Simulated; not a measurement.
A relaxation computed with an electronic-structure code, from input to last step.

```yaml
crystal:
  lattice:
    - [-5.44370238, 5.44370238, -5.44370238]
    - [-5.44370238, -5.44370238, 5.44370238]
    - [5.44370238, 5.44370238, 5.44370238]
  atoms:
    - { symbol: S, position: [-0.0007081034, -0.0109956277, 0.7458978856] }
    - { symbol: Si, position: [0.75, 0.25, 0.75] }
    - { symbol: Si, position: [0.75, 0.0, 0.0] }
    - { symbol: Si, position: [0.5, 0.5, 0.75] }
    - { symbol: Si, position: [0.5, 0.25, 0.0] }
    - { symbol: Si, position: [0.5, 0.0, 0.25] }
    - { symbol: Si, position: [0.25, 0.75, 0.75] }
    - { symbol: Si, position: [0.25, 0.5, 0.0] }
    - { symbol: Si, position: [0.25, 0.25, 0.25] }
    - { symbol: Si, position: [0.25, 0.0, 0.5] }
    - { symbol: Si, position: [0.0, 0.75, 0.0] }
    - { symbol: Si, position: [0.0, 0.5, 0.25] }
    - { symbol: Si, position: [0.0, 0.25, 0.5] }
    - { symbol: Si, position: [0.75, 0.75, 0.25] }
    - { symbol: Si, position: [0.75, 0.5, 0.5] }
    - { symbol: Si, position: [0.5, 0.75, 0.5] }
    - { symbol: Si, position: [0.0145766635, 0.0128608456, 0.4981928696] }
    - { symbol: Si, position: [0.75, 0.25, 0.5] }
    - { symbol: Si, position: [0.7509884632, 0.0032507443, 0.7424942269] }
    - { symbol: Si, position: [0.5, 0.5, 0.5] }
    - { symbol: Si, position: [0.5, 0.25, 0.75] }
    - { symbol: Si, position: [0.5, 0.0, 0.0] }
    - { symbol: Si, position: [0.25, 0.75, 0.5] }
    - { symbol: Si, position: [0.25, 0.5, 0.75] }
    - { symbol: Si, position: [0.2387822978, 0.2376884165, -0.0042469522] }
    - { symbol: Si, position: [0.25, 0.0, 0.25] }
    - { symbol: Si, position: [0.0046955104, 0.755277732, 0.7540585616] }
    - { symbol: Si, position: [0.0, 0.5, 0.0] }
    - { symbol: Si, position: [0.0, 0.25, 0.25] }
    - { symbol: Si, position: [0.75, 0.75, 0.0] }
    - { symbol: Si, position: [0.75, 0.5, 0.25] }
    - { symbol: Si, position: [0.5, 0.75, 0.25] }
  host:
    lattice:
      - [0.0, 2.72185119, 2.72185119]
      - [2.72185119, 0.0, 2.72185119]
      - [2.72185119, 2.72185119, 0.0]
    atoms:
      - { symbol: Si, position: [0.75, 0.75, 0.75] }
      - { symbol: Si, position: [0.5, 0.5, 0.5] }
basis:
  ecutwfc: 500
  xc_grid: 3
kpoints:
  mp_grid: { grid: [2, 2, 2], shift: [0.5, 0.5, 0.5] }
hamiltonian:
  xc: r2scan
scf:
  occupations: { method: gaussian, width: 0.01 }
output:
  forces: true
  stress: false
  eigenvalues: true
  charged_corrections:
    defect_position: [0.0, 0.0, 0.75]
    epsilon: [[11.7104, 0.0, 0.0], [0.0, 11.7104, 0.0], [0.0, 0.0, 11.7104]]
  write_density: true
  write_potential: true
  elf: true
  volumetric_format: npy
relax:
  adjacent_minimum: "off"
  f_tol: 0.025
  max_steps: 45
```

```bash
dft run input.yaml --threads 8 --pin off --max-ram 20480MiB --backend cpu --events-out ev --progress --plain --runs-dir out
```

Computed with DFT r2SCAN, scalar-relativistic, plane waves, PAW.

The cell holds a point defect: S on a Si site (a), neutral.

Of 4 frames 3 are shown, positions in Å and forces in eV/Å; the SCF threshold varies from step to step.

```xyz
32
Lattice="-5.4437 5.4437 -5.4437 -5.4437 -5.4437 5.4437 5.4437 5.4437 5.4437" Properties=species:S:1:pos:R:3:forces:R:3 pbc="T T T" step=1 free_energy_over_end_meV_per_atom=14.20
S     4.1242    4.1164    4.0044   -0.4839   -0.4064    0.4412
Si   -1.3609    6.8046    1.3609   -0.4736   -0.1374    0.0823
Si   -4.0828    4.0828   -4.0828   -0.3988   -0.1816   -0.3905
Si   -1.3609    4.0828    4.0828   -0.0012   -0.0207   -0.0098
Si   -4.0828    1.3609   -1.3609    0.3948   -0.2731   -0.0344
Si   -1.3609    4.0828   -1.3609   -0.0093   -0.0382   -0.0140
Si   -1.3609    1.3609    6.8046   -0.2567    0.0228    0.0516
Si   -4.0828   -1.3609    1.3609    0.4285   -0.0530   -0.3643
Si   -1.3609    1.3609    1.3609    0.4278    0.0204    0.0156
Si    1.3609    4.0828    1.3609   -0.4822    0.6283   -0.3841
Si   -4.0828   -4.0828    4.0828   -0.0534   -0.0464    0.2070
Si   -1.3609   -1.3609    4.0828   -0.0075   -0.0224   -0.0356
Si    1.3609    1.3609    4.0828   -0.3449   -0.2038    0.5201
Si   -6.8046    1.3609    1.3609   -0.2987    0.3629    0.3206
Si   -4.0828    4.0828    1.3609   -0.2786   -0.0177    0.2148
Si   -4.0828    1.3609    4.0828   -0.1363   -0.0054   -0.2193
Si    2.5627    2.7214    2.7027    1.1102   -0.8944   -0.6439
Si   -2.7219    5.4437    0.0000   -0.0166    0.1086    0.0656
Si   -0.0639    8.1124   -0.0285    1.2253    0.3366    0.6614
Si   -2.7219    2.7219    2.7219   -0.1676   -0.0202   -0.0464
Si    0.0000    5.4437    2.7219    0.1200    0.0470   -0.0556
Si   -2.7219    2.7219   -2.7219   -0.1084   -0.0626   -0.0727
Si   -2.7219    0.0000    5.4437   -0.0004    0.0222    0.1346
Si    0.0000    2.7219    5.4437    0.1096   -0.0586    0.0594
Si   -2.6169   -0.0172   -0.0291   -1.3294    0.3700    0.3820
Si    0.0000    2.7219    0.0000    0.0402   -0.0526    0.0469
Si   -0.0322    0.0189    8.1908    1.0231    0.4657   -0.8808
Si   -2.7219   -2.7219    2.7219   -0.0869   -0.0246   -0.1027
Si    0.0000    0.0000    2.7219    0.0431    0.0187   -0.0945
Si   -8.1656    0.0000    0.0000   -0.0968    0.0040    0.0359
Si   -5.4437    2.7219    0.0000    0.0373   -0.0455    0.1730
Si   -5.4437    0.0000    2.7219    0.0714    0.1577   -0.0631
32
Lattice="-5.4437 5.4437 -5.4437 -5.4437 -5.4437 5.4437 5.4437 5.4437 5.4437" Properties=species:S:1:pos:R:3:forces:R:3 pbc="T T T" step=2 free_energy_over_end_meV_per_atom=1.84
S     4.1036    4.1382    4.0837   -0.1715   -0.3470    0.0672
Si   -1.3847    6.8158    1.3511   -0.0769   -0.0582    0.0375
Si   -4.0839    4.1172   -4.0866   -0.0636   -0.0820   -0.0558
Si   -1.3589    4.0713    4.0683   -0.0336    0.0060    0.0086
Si   -4.0829    1.3621   -1.3962    0.0718   -0.0782    0.0965
Si   -1.3631    4.0884   -1.3707   -0.0034   -0.0201    0.0126
Si   -1.3870    1.3558    6.8175   -0.0360   -0.0080   -0.0099
Si   -4.0770   -1.3982    1.3434    0.0790    0.1213   -0.0632
Si   -1.3362    1.3627    1.3577   -0.0229    0.0141    0.0027
Si    1.3631    4.0989    1.3581   -0.1502    0.1675   -0.1238
Si   -4.0876   -4.0869    4.1102   -0.0267    0.0006   -0.0099
Si   -1.3639   -1.3680    4.0785   -0.0050    0.0082    0.0113
Si    1.3661    1.3624    4.1003   -0.1157   -0.0946    0.1141
Si   -6.7871    1.3531    1.3515   -0.0564    0.0792    0.0827
Si   -4.1040    4.0668    1.3666   -0.0420    0.0165    0.0923
Si   -4.0891    1.3581    4.0629   -0.0146    0.0452   -0.0192
Si    2.6353    2.6648    2.6530    0.2496   -0.2043   -0.1217
Si   -2.7332    5.4334    0.0116    0.0243    0.0575   -0.0612
Si    0.0321    8.1376    0.0378    0.2580   -0.0423    0.1043
Si   -2.7291    2.7114    2.7058    0.0391    0.0123    0.0361
Si   -0.0103    5.4525    2.7012    0.0286   -0.0323    0.0467
Si   -2.7381    2.7399   -2.7373    0.0625   -0.0323    0.0444
Si   -2.7261    0.0047    5.4371    0.0063   -0.0230    0.0029
Si   -0.0149    2.7005    5.4485    0.0424    0.0420   -0.0443
Si   -2.7283    0.0325    0.0169   -0.3209    0.1846    0.1676
Si    0.0034    2.7372    0.0026   -0.0215   -0.0331   -0.0279
Si   -0.0012    0.0250    8.1749    0.3773    0.2379   -0.3705
Si   -2.7380   -2.7352    2.7294    0.0531    0.0149   -0.0241
Si    0.0052    0.0086    2.7322   -0.0267   -0.0114   -0.0166
Si   -8.1529   -0.0024   -0.0052    0.0001    0.0047   -0.0173
Si   -5.4379    2.7087   -0.0085   -0.0376    0.0336   -0.0225
Si   -5.4271   -0.0109    2.6984   -0.0667    0.0209    0.0609
32
Lattice="-5.4437 5.4437 -5.4437 -5.4437 -5.4437 5.4437 5.4437 5.4437 5.4437" Properties=species:S:1:pos:R:3:forces:R:3 pbc="T T T" step=4 free_energy_over_end_meV_per_atom=0.00
S     4.0798    4.0829    4.0796   -0.0037   -0.0032   -0.0012
Si   -1.3831    6.8016    1.3597   -0.0133    0.0072   -0.0063
Si   -4.0838    4.1018   -4.0855   -0.0060    0.0125   -0.0016
Si   -1.3640    4.0811    4.0778    0.0043    0.0036    0.0032
Si   -4.0884    1.3632   -1.3840    0.0034   -0.0081   -0.0103
Si   -1.3648    4.0818   -1.3649    0.0051    0.0032   -0.0012
Si   -1.3830    1.3632    6.7990   -0.0152   -0.0067    0.0025
Si   -4.0883   -1.3803    1.3584    0.0020   -0.0093   -0.0046
Si   -1.3446    1.3636    1.3597    0.0084   -0.0061   -0.0076
Si    1.3563    4.1017    1.3543    0.0023    0.0089    0.0028
Si   -4.0836   -4.0814    4.0971   -0.0073   -0.0020    0.0196
Si   -1.3649   -1.3618    4.0778    0.0059    0.0007    0.0079
Si    1.3560    1.3569    4.0976    0.0048    0.0074    0.0148
Si   -6.7896    1.3574    1.3541    0.0157    0.0056    0.0051
Si   -4.0861    4.0636    1.3559    0.0011   -0.0109   -0.0004
Si   -4.0840    1.3583    4.0601   -0.0036    0.0053   -0.0121
Si    2.6655    2.6676    2.6644   -0.0022    0.0031    0.0001
Si   -2.7287    5.4372    0.0006   -0.0057   -0.0007    0.0007
Si    0.0493    8.1125    0.0492    0.0003   -0.0026   -0.0019
Si   -2.7208    2.7181    2.7142   -0.0002   -0.0047   -0.0037
Si   -0.0079    5.4464    2.7142   -0.0012    0.0014    0.0011
Si   -2.7296    2.7271   -2.7299    0.0034    0.0002   -0.0006
Si   -2.7277    0.0036    5.4341   -0.0052   -0.0001    0.0019
Si   -0.0081    2.7167    5.4424    0.0005    0.0043    0.0051
Si   -2.7772    0.0533    0.0489   -0.0013   -0.0006    0.0016
Si    0.0009    2.7268   -0.0008    0.0015    0.0010    0.0026
Si    0.0470    0.0517    8.1115    0.0058   -0.0011   -0.0089
Si   -2.7292   -2.7257    2.7227   -0.0009   -0.0049   -0.0052
Si    0.0002    0.0027    2.7231    0.0023    0.0015   -0.0032
Si   -8.1630    0.0023   -0.0019   -0.0020    0.0027    0.0045
Si   -5.4443    2.7177   -0.0092    0.0018    0.0016   -0.0028
Si   -5.4436   -0.0053    2.7143   -0.0006   -0.0092   -0.0014
```

Time: 3.1 min on 8 threads of AMD EPYC (Zen 3), on a shared host, peak memory 2.4 GiB.